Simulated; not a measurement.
Here is a calculation.

File run.py:

```python
import json

import ase.io
import numpy as np
from ase.calculators.calculator import CalculationFailed, Calculator
from ase.stress import full_3x3_to_voigt_6_stress
from ase.units import GPa
from ase.vibrations import Vibrations

import dft as az

class DftCalculator(Calculator):
    implemented_properties = ["energy", "free_energy", "forces", "stress", "magmom"]

    def calculate(self, atoms, properties, system_changes):
        super().calculate(atoms, properties, system_changes)
        structure = atoms.copy()
        structure.set_constraint()
        structure.set_momenta(None)
        structure.set_masses(None)
        outcome = (
            az.Crystal.from_ase(structure)
            .calculation()
            .basis(xc_grid=2)
            .kpoints(5, 5, 5)
            .functional("blyp")
            .pseudopotentials(kind="paw")
            .scf(tolerance=2e-10)
            .occupations(method="fermi_dirac", width=0.01)
            .forces()
            .stress()
            .run(threads=2)
        )
        if not outcome.report["converged"]:
            raise CalculationFailed("SCF not converged")
        report = outcome.report
        self.results = {
            "free_energy": report["lagrangian_ev"],
            "energy": report["lagrangian_ev"],
            "forces": np.array(report["forces_ev_ang"]),
            "stress": -GPa * full_3x3_to_voigt_6_stress(report["stress_gpa"]),
            "magmom": report["magnetization_mub"],
        }

np.set_printoptions(precision=5, suppress=True, linewidth=110)
atoms = ase.io.read("RbCl.cif")
atoms.info.pop("occupancy", None)
atoms.calc = DftCalculator()
vib = Vibrations(atoms, delta=0.01)
vib.run()
vib.summary()
f = vib.get_frequencies()
json.dump({"q": [[0, 0, 0]], "cm": [(f.real - f.imag).tolist()]}, open("results.json", "w"))
```

RbCl.cif

```cif
data_RbCl
_cell_length_a 3.93597051
_cell_length_b 3.93597051
_cell_length_c 3.93597051
_cell_angle_alpha 90.00000000
_cell_angle_beta 90.00000000
_cell_angle_gamma 90.00000000
_space_group_name_H-M_alt 'Pm-3m'
_space_group_name_Hall '-P 4 2 3'
_space_group_IT_number 221
loop_
_space_group_symop_operation_xyz
'x,y,z'
'-x,-y,-z'
'-y,x,z'
'y,-x,-z'
'-x,-y,z'
'x,y,-z'
'y,-x,z'
'-y,x,-z'
'x,-y,-z'
'-x,y,z'
'-y,-x,-z'
'y,x,z'
'-x,y,-z'
'x,-y,z'
'y,x,-z'
'-y,-x,z'
'z,x,y'
'-z,-x,-y'
'z,-y,x'
'-z,y,-x'
'z,-x,-y'
'-z,x,y'
'z,y,-x'
'-z,-y,x'
'-z,x,-y'
'z,-x,y'
'-z,-y,-x'
'z,y,x'
'-z,-x,y'
'z,x,-y'
'-z,y,x'
'z,-y,-x'
'y,z,x'
'-y,-z,-x'
'x,z,-y'
'-x,-z,y'
'-y,z,-x'
'y,-z,x'
'-x,z,y'
'x,-z,-y'
'-y,-z,x'
'y,z,-x'
'-x,-z,-y'
'x,z,y'
'y,-z,-x'
'-y,z,x'
'x,-z,y'
'-x,z,-y'
loop_
_atom_site_label
_atom_site_type_symbol
_atom_site_symmetry_multiplicity
_atom_site_Wyckoff_symbol
_atom_site_fract_x
_atom_site_fract_y
_atom_site_fract_z
_atom_site_occupancy
Rb1 Rb 1 a 0.0000000000 0.0000000000 0.0000000000 1
Cl1 Cl 1 b 0.5000000000 0.5000000000 0.5000000000 1
```

Potentials or basis: built-in PAW.

Launch:

```console
$ python run.py
```

Problem. Estimate the highest phonon frequency at Γ, LO-TO splitting left out.

Solution. 104 cm⁻¹.

Problem. Predict the pressure.

Solution. 2.1 GPa.

Phonon frequencies in cm⁻¹ (negative: imaginary):
```tsv
q point	frequencies
(0.000, 0.000, 0.000)	-5 -5 -5 104 104 104
```

Caveat: the potentials were made for another functional, which shifts forces and pressure.

Run time: the BLYP phonon run behind this needed 19 s on 2 threads of Arm Neoverse N1. The host was shared, so the time is rough. The program was a development build.
